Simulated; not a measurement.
**AlRu: energy along a strain**

AlRu, Pm-3m, a = 2.976 Å. The structure is a COD entry; whether it is the stable form wasn't checked. The program: PBEsol, PAW, 420 eV, Γ-centred 20×20×20 mesh on 2 atoms, Gaussian smearing 0.15 eV; no spin polarisation. Cell vectors (Å): 2.976 0.000 0.000; 0.000 2.976 0.000; 0.000 0.000 2.976. The cell is strained by x per cent times the pattern (0 1 0 0 0 0) in the order xx yy zz yz xz xy (engineering shears), with fractional coordinates held. y is the free energy over the start, V0 = 13.184 Å³/atom.

| x (%) | y (meV/atom) |
| --- | --- |
| -6.00 | ? |
| -4.50 | 31.35 |
| -3.00 | 13.38 |
| -1.50 | 3.21 |
| 0.00 | 0.00 |
| 1.50 | 3.05 |
| 3.00 | 11.72 |
| 4.50 | 25.48 |
| 5.25 | 34.10 |
| 6.00 | 43.81 |

Problem. Fit y = c2 x² + c3 x³ to the other rows, get the stiffness along the pattern, and predict the missing energy.

Solution. Least squares on the rows shown. y = 1.4035 x² − 0.031441 x³. The clamped-ion stiffness p·C·p = 2 × 14.04 eV × 160.2 / 13.184 Å³ = 341 GPa, which is C22 in these axes (C11 of the cubic crystal). At x = -6.00 the fit asked for gives 57.32 meV/atom. The run gave 58.08 meV/atom, so the fit is 0.76 meV/atom too low, 1.3 % of the span of the series, against an rms of 0.06 meV/atom on the fitted rows. The row lies outside the fitted range. With a term in x⁴ added, a fit to the same known rows predicts 57.72 meV/atom, which recovers part of the miss; the known rows don't hold the rest.

Timing: 10 of the runs behind this (PBEsol single point; inputs of 2 atoms) took 2 to 7 s of wall time each (median 5.3 s), on one thread of AMD EPYC 9R45 (Zen 5). Launch command: `dft run input.yaml --threads 1 --pin off --max-ram 2560MiB --backend cpu --events-out ev --progress --plain --runs-dir out`. The hosts were shared with other jobs. The program was a development build.
